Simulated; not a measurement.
**KMnF3 (Pm-3m): a single-point run**

The task is a single-point run on KMnF3 (Pm-3m). The structure is shown as the input types it.

Method: DFT PBE, spin-orbit coupling, plane waves, PAW.

2 further runs of the same task are left out: 1 that didn't finish, 1 set aside as unsound or not needed. Runs told in other sessions of the task aren't counted.

**1. The system as given**

It takes space group Pm-3m (No. 221, cubic). The conventional cell has a = 4.252 Å, b = 4.252 Å, c = 4.252 Å, α = 90.00°, β = 90.00°, γ = 90.00°. K (site symmetry m-3m) is surrounded by 12 F at 3.01 Å. Around Mn (site symmetry m-3m) lie 6 F at 2.13 Å. F (site symmetry 4/mmm) is surrounded by 2 Mn at 2.13 Å and 4 K at 3.01 Å.

Structure file:

```cif
data_structure
_symmetry_space_group_name_H-M 'Pm-3m'
_symmetry_Int_Tables_number 221
_cell_length_a 4.2522
_cell_length_b 4.2522
_cell_length_c 4.2522
_cell_angle_alpha 90.000
_cell_angle_beta 90.000
_cell_angle_gamma 90.000
_cell_volume 76.89
loop_
_atom_site_label
_atom_site_type_symbol
_atom_site_symmetry_multiplicity
_atom_site_Wyckoff_symbol
_atom_site_fract_x
_atom_site_fract_y
_atom_site_fract_z
_atom_site_occupancy
K1 K 1 b 0.50000 0.50000 0.50000 1
Mn1 Mn 1 a 0.00000 0.00000 0.00000 1
F1 F 3 d 0.50000 0.00000 0.00000 1
```

**2. The run**

Contents of input.yaml:

```yaml
crystal:
  lattice:
    - [4.2522361114, 0.0, 0.0]
    - [0.0, 4.2522361114, 0.0]
    - [0.0, 0.0, 4.2522361114]
  atoms:
    - { symbol: K, position: [0.5, 0.5, 0.5] }
    - { symbol: Mn, position: [0.0, 0.0, 0.0], spin: 5.0, spin_axis: [0.0, 0.0, 1.0] }
    - { symbol: F, position: [0.5, 0.0, 0.0] }
    - { symbol: F, position: [0.0, 0.5, 0.0] }
    - { symbol: F, position: [0.0, 0.0, 0.5] }
basis:
  ecutwfc: 420
  ecutrho_ratio: 4
kpoints:
  mp_grid: { grid: [6, 6, 6] }
hamiltonian:
  xc: pbe
scf:
  occupations: { method: gaussian, width: 0.05 }
  convergence: { dr2_threshold: 1.0e-14 }
  max_iter: 100
output:
  forces: true
  stress: true
magnetization:
  noncollinear: true
  spin_orbit: true
```

Started as:

```bash
dft run input.yaml --threads 4 --pin off --max-ram 7168MiB --backend cpu --events-out ev --progress --plain --runs-dir out
```

**Question.** How will this run end, and is anything wrong with its input?

The program finished normally. That alone doesn't make the input a sound one.

Look at the input: scf.convergence.dr2_threshold is 1.0e-14. What could go wrong: threshold needlessly tight. Once met, so tight a threshold does no harm; it costs cycles.

Run again and compare: delete scf.convergence.dr2_threshold (the default then holds).

Of two timed runs behind this (inputs of 5 atoms), the shorter took 26 s of wall time and the longer 40 s, on 4 threads of Arm Neoverse V1. Of these: PBE single point with spin-orbit coupling, 26 s. The hosts were shared with other jobs. The program was a development build.
